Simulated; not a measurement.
An input (plane waves, PAW) for EuZn2P2 that has something wrong with it:

```yaml
crystal:
  lattice:
    - [4.058174449683, -2.886765097135e-11, 0.0]
    - [-2.029087224817, 3.514482166429, 0.0]
    - [0.0, 0.0, 6.891448376]
  atoms:
    - { symbol: Eu, position: [0.0, 0.0, 0.0], spin: 7.0 }
    - { symbol: P, position: [0.6666666666667, 0.3333333333333, 0.7304666549] }
    - { symbol: P, position: [0.3333333333333, 0.6666666666667, 0.2695333451] }
    - { symbol: Zn, position: [0.6666666666667, 0.3333333333333, 0.3665357929] }
    - { symbol: Zn, position: [0.3333333333333, 0.6666666666667, 0.6334642071] }
basis:
  ecutwfc: 500
  ecutrho_ratio: 4
kpoints:
  mp_grid: { grid: [8, 8, 4] }
hamiltonian:
  xc: r2scan
scf:
  occupations: { method: gaussian, width: 0.05 }
  mixing: { algorithm: anderson, beta: 1.5, ndim: 1, preconditioner: none }
  max_iter: 50
output:
  forces: true
  stress: true
magnetization:
  spin_polarized: true
```

Launched as:
```sh
dft run input.yaml --threads 4 --pin off --max-ram 7168MiB --backend cpu --events-out ev --progress --plain --runs-dir out
```

Problem. What is wrong with it?

Solution. Mixing far too strong. Against the sound input: scf.mixing: {"algorithm": "anderson", "beta": 1.5, "ndim": 1, "preconditioner": "none"} (the cap on iterations is only a precaution).

What the program printed:

```
Error: invalid value for `scf.mixing.beta`: must be finite and in (0, 1]; got 1.5
```

The input was refused before any iteration. Cost: 0.02 s on 4 threads of Arm Neoverse V2 (shared host), peak memory 0.031 GiB. The run before the change (r²SCAN, 500 eV, 8×8×4 mesh) gave:

| run | P (GPa) | gap on the mesh (eV) | cell moment (μB) | largest force component (eV/Å) |
| --- | --- | --- | --- | --- |
| sound | 0.0 | metal | 7.00 | 0.008 |

The two runs also differ in their start: the sound one had the moments 7.47, 0.00, 0.00, 0.00, 0.00 μB typed, and went on from the state of an earlier run.

The chain of runs began from a structure of the Materials Project database, expanded in volume; all values here are this work's own. Such entries can be computed or ordered models and not known phases.

Of that run: Without a U or exact exchange the f states pile up at the Fermi level, so the metal found here may be the functional's error. The run wasn't fully tested for a lower electronic state. No antiparallel order was tried.
